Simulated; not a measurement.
## NiTe2: computed properties

Level of theory: DFT PBE+D3(BJ), scalar-relativistic, plane waves, PAW.

Settings: cutoff 420 eV, Γ-centred mesh 12×12×8 on the computed 3-atom cell, Gaussian smearing of 0.10 eV; no spin polarisation.

The structure is relaxed at this level of theory with its symmetry kept. Whether it is the stable form of this composition wasn't checked.

```yaml
crystal:
  lattice:
    - [3.84083, 0.00000, 0.00000]
    - [-1.92042, 3.32626, 0.00000]
    - [0.00000, 0.00000, 5.11684]
  atoms:
    - { symbol: Ni, position: [0.00000, 0.00000, 0.00000] }
    - { symbol: Te, position: [0.33333, 0.66667, 0.25618] }
    - { symbol: Te, position: [0.66667, 0.33333, 0.74382] }
```

Task: Density of states at the Fermi level?

Result: 1.51 states/eV per cell.

Task: Löwdin character within 0.5 eV of the Fermi level?

Result: Te 5p 60 %, Ni 3d 31 %.

Task: Bader charges (e)?

Result: Ni (1 in the cell) -0.02, Te (2 in the cell) 0.01.

Spin-orbit coupling is left out, which matters for the bands of heavy elements. Spin polarisation was left out, and a magnetic state may lie lower.

A ferromagnetic start lost its moments in a first run, so spin was left out; other magnetic orders weren't tried.

Run time: a run of the PBE+D3(BJ) single point behind this (3 atoms in its input) took 68 s on one thread of Arm Neoverse V1. The command was `dft run input.yaml --threads 1 --pin off --max-ram 2560MiB --backend cpu --events-out ev --progress --plain --runs-dir out`. The host was shared, so the time is rough. The program was a development build.
